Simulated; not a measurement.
**Gradients around a point defect in TiO2 with Sn replacing Ti**

Defect: Sn replacing Ti, neutral cell, 36 atoms; a supercell of TiO2 (rutile type, P4_2/mnm) built from a structure deposited in the COD, with the ions relaxed around the defect (PBE).

```
CELL_PARAMETERS angstrom
4.59400 4.59400 0.00000
-4.59400 4.59400 0.00000
0.00000 0.00000 8.87700
ATOMIC_POSITIONS crystal
Sn 0.00000 0.00000 0.00000
Ti 0.00000 0.00000 0.33799
Ti 0.00000 0.00000 0.66201
Ti 0.50000 0.50000 0.00000
Ti 0.50000 0.50000 0.33361
Ti 0.50000 0.50000 0.66639
Ti 0.50000 0.00000 0.16971
Ti 0.50000 0.00000 0.50000
Ti 0.50000 0.00000 0.83029
Ti 0.00000 0.50000 0.16774
Ti 0.00000 0.50000 0.50000
Ti 0.00000 0.50000 0.83226
O 0.31122 0.00000 0.00000
O 0.30439 0.00000 0.33397
O 0.30439 0.00000 0.66603
O 0.80506 0.50000 0.00000
O 0.80334 0.50000 0.33547
O 0.80334 0.50000 0.66453
O 0.50000 0.30455 0.16683
O 0.50000 0.30352 0.50000
O 0.50000 0.30455 0.83317
O 0.00000 0.79805 0.17670
O 0.00000 0.80430 0.50000
O 0.00000 0.79805 0.82330
O 0.68878 0.00000 0.00000
O 0.69561 0.00000 0.33397
O 0.69561 0.00000 0.66603
O 0.19494 0.50000 0.00000
O 0.19666 0.50000 0.33547
O 0.19666 0.50000 0.66453
O 0.50000 0.69545 0.16683
O 0.50000 0.69648 0.50000
O 0.50000 0.69545 0.83317
O 0.00000 0.20195 0.17670
O 0.00000 0.19570 0.50000
O 0.00000 0.20195 0.82330
```

Atoms are numbered from 1 in the order listed; like atoms form one site, named after its first atom.

The defect sits at fractional position (0.0000, 0.0000, 0.0000).

Method: Kohn–Sham DFT, PBE, plane waves and PAW (field gradients read without the response of the frozen cores, which leaves them typically 4 to 6 % off), scalar-relativistic, 420 eV cutoff, Γ-centred 4×4×3 k-points, Fermi–Dirac smearing 0.01 eV.

C_Q = eQV_zz/h, which is 24.18 MHz for Q = 1 b and V_zz = 10²¹ V/m²; η = (V_xx − V_yy)/V_zz.

Moments used: Q(17O) = -25.58 mb; Q(47Ti) = 302.0 mb. A dash for C_Q marks nuclei without such a moment.

Task: List the sites by distance from the defect with their parameters.

Result: The run is not spin-polarised.

```
site  atoms alike  distance (Å)  V_zz (10²¹ V/m²)     η  C_Q (MHz)
  Sn            1          0.00              3.64  0.41          –
 O13            2          2.02              5.96  0.63      -3.68
 O22            4          2.04              4.80  0.90      -2.97
 Ti2            2          3.00              2.44  0.90       17.8
 O16            2          3.49              2.39  0.83      -1.48
 O14            4          3.56             -2.65  0.92       1.64
 Ti8            1          5.50             -1.94  0.00      -14.2
 O20            2          5.84             -2.67  0.93       1.65
```

The nearest sites are listed, then the nearest (where missing) and the farthest of each element: 8 of 16 sites, with |V_zz| up to 2.78 on the others.

In the pure host the sites of O and Ti aren't cubic and carry a gradient already, which isn't given here, so their values aren't the defect's effect alone.

The impurity has 6 O at 2.02–2.04 Å.

The defect repeats with the cell of 36 atoms, so it feels its images. O16, Ti8 and O20 lie about as near to a second image as to the first, so V_zz and η there (zeros too) aren't those beside a lone defect. The relaxation keeps the site symmetry mmm of the start, so the impurity can't leave its site; a start off the site could end lower. Without spin–orbit coupling (the program notes it for Sn) the gradients can shift by some per cent, and by up to a factor of two, as the program warns. The cell keeps the host's lattice, and with the defect in it the PBE pressure is 9 GPa. Where η is near 1 the sign of V_zz means little.

Timing: the run behind this (36 atoms in its input) took 63 s (wall time) on 4 threads of Intel Xeon 6975P-C (Granite Rapids), with a peak memory of 2.3 GiB. The command was `dft run input.yaml --threads 4 --pin off --max-ram 8192MiB --backend cpu --events-out ev --progress --plain --runs-dir out`. The machine was shared with other jobs. The program was a development build.
